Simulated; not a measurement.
```yaml
crystal:
  lattice:
    - [0.0, 2.7766944197, 2.7766944197]
    - [2.7766944197, 0.0, 2.7766944197]
    - [2.7766944197, 2.7766944197, 0.0]
  atoms:
    - { symbol: P, position: [0.0, 0.0, 0.0] }
    - { symbol: Ir, position: [0.25, 0.25, 0.25] }
    - { symbol: Ir, position: [0.75, 0.75, 0.75] }
basis:
  ecutwfc: 420
  ecutrho_ratio: 4
kpoints:
  mp_grid: { grid: [6, 6, 6] }
hamiltonian:
  xc: pbe
scf:
  occupations: { method: gaussian, width: 0.05 }
output:
  forces: true
  stress: true
  eigenvalues: true
```

Question: What does this input ask for?

Answer: It asks for a single-point calculation of Ir2P with PBE (scalar-relativistic), a cutoff of 420 eV (density cutoff 4 times that), a Γ-centred 6×6×6 mesh and Gaussian smearing of 0.05 eV, without spin polarisation. Forces, stress and eigenvalues are wanted.

Question: How large is the problem?

Answer: 39 valence electrons, 869 plane waves at Γ, 48 symmetry operations and 16 irreducible k-points; it took 6 SCF iterations in all.

Launched as:
```sh
dft run input.yaml --threads 4 --pin off --max-ram 7168MiB --backend cpu --events-out ev --progress --plain --runs-dir out
```

Question: About how long does the run take on 4 threads of AMD EPYC 9R45 96-Core Processor (Zen 5) (shared host), and how much memory does it need?

Answer: About 0.19 s, with a peak of 0.37 GiB.

The chain of runs began from a cell as deposited in COD, expanded in volume.
